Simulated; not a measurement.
Crystal: CuS.

```xyz
2
Lattice="0.0000 2.4399 2.4399 2.4399 0.0000 2.4399 2.4399 2.4399 0.0000" Properties=species:S:1:pos:R:3 pbc="T T T"
Cu    0.0000    0.0000    0.0000
S     2.4399    2.4399    2.4399
```

Measurements of this composition are mostly on another form, of space group No. 194.

| Property | Result |
| --- | --- |
| Program | unnamed code |
| Task | relaxation of cell and atoms |
| Functional | PBEsol |
| Potentials or basis | built-in PAW |
| Cutoff | 420 eV (not typed: the program's choice for these potentials) |
| k mesh | 9 × 9 × 9 |
| Occupations | fermi-dirac, width 0.05 eV |
| Spin | no spin polarisation |

At the start: volume 14.53 Å³/atom.

Task: Where does the relaxation end?

Result: It ends after 5 steps and the volume is 13.85 Å³/atom (-4.7 %); space group Fm-3m (No. 225, to 0.05 Å).

The path:
```
step  energy change (eV)  largest force (eV/Å)  volume (Å³)
   1              0.0000                0.0000        29.05
   2             -0.0199                0.0000        28.23
   3             -0.0238                0.0000        27.65
   4             -0.0239                0.0000        27.70
   5             -0.0234                0.0000        27.70
```

Final structure:
```yaml
crystal:
  lattice:
    - [0.00000, 2.40143, 2.40143]
    - [2.40143, 0.00000, 2.40143]
    - [2.40143, 2.40143, 0.00000]
  atoms:
    - { symbol: Cu, position: [0.00000, 0.00000, 0.00000] }
    - { symbol: S, position: [0.50000, 0.50000, 0.50000] }
```

Caveat: the plane-wave basis is chosen anew once the cell has moved, so the energies of steps on either side of that aren't comparable; the run has no spin polarisation; the PAW data sets come from PBE, with cores solved anew for the run's functional, which leaves a small shift of forces and pressure.

Cost: the PBEsol cell relaxation behind this (2 atoms in its input) took 3.4 s of wall time on 2 threads of Arm Neoverse V2, with a peak memory of 0.29 GiB. Command: `dft run input.yaml --threads 2 --pin off --max-ram 5632MiB --backend cpu --events-out ev --progress --plain --runs-dir out`. The host was shared, and the program was a development build.
